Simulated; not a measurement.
Crystal: TePtSe.

```
CELL_PARAMETERS angstrom
3.90767 0.00000 0.00000
-1.95383 3.38414 0.00000
0.00000 0.00000 5.34241
ATOMIC_POSITIONS crystal
Pt 0.33333 0.66667 0.99249
Te 0.00000 0.00000 0.25261
Se 0.66667 0.33333 0.75490
```

The cell comes from a database or a generator and needn't be the stable form of this composition.

```yaml
Program: an electronic-structure code
Task: relaxation of cell and atoms
Functional: LDA
Potentials_or_basis: built-in PAW
Cutoff: "420 eV (not typed: the program's choice for these potentials)"
k_mesh: 8 × 8 × 5
Occupations: fermi-dirac, width 0.05 eV
Spin: no spin polarisation
```

At the start: volume 23.55 Å³/atom.

Q: Where does the relaxation end?

A: It ends after 8 steps and the volume is 21.33 Å³/atom (-9.4 %); space group P3m1 (No. 156, to 0.05 Å).

Step by step:
| step | energy change (eV) | largest force (eV/Å) | volume (Å³) |
| --- | --- | --- | --- |
| 1 | 0.0000 | 0.2322 | 70.65 |
| 2 | -0.0523 | 0.5084 | 63.59 |
| 3 | -0.0993 | 0.0633 | 64.53 |
| 4 | -0.1056 | 0.0205 | 63.57 |
| 5 | -0.1059 | 0.0413 | 64.15 |
| 6 | -0.1061 | 0.0446 | 64.00 |
| 7 | -0.1062 | 0.0008 | 63.98 |
| 8 | -0.1047 | 0.0007 | 63.98 |

Final structure:
```cif
data_structure
_symmetry_space_group_name_H-M 'P 1'
_symmetry_Int_Tables_number 1
_cell_length_a 3.8892
_cell_length_b 3.8892
_cell_length_c 4.8846
_cell_angle_alpha 90.000
_cell_angle_beta 90.000
_cell_angle_gamma 120.000
_cell_volume 63.98
loop_
_atom_site_label
_atom_site_type_symbol
_atom_site_fract_x
_atom_site_fract_y
_atom_site_fract_z
_atom_site_occupancy
Pt1 Pt 0.33333 0.66667 0.99042 1
Te1 Te 0.00000 0.00000 0.27158 1
Se1 Se 0.66667 0.33333 0.73801 1
```

Caveat: the plane-wave basis is chosen anew once the cell has moved, so the energies of steps on either side of that aren't comparable; the PAW data sets come from PBE, with cores solved anew for the run's functional, which leaves a small shift of forces and pressure.

Cost: the LDA cell relaxation behind this (3 atoms in its input) took 34 s on 2 threads of AMD EPYC 7R43 (Zen 3), with a peak memory of 0.44 GiB. The command was `dft run input.yaml --threads 2 --pin off --max-ram 5632MiB --backend cpu --events-out ev --progress --plain --runs-dir out`. The host was shared, and the program was a development build.
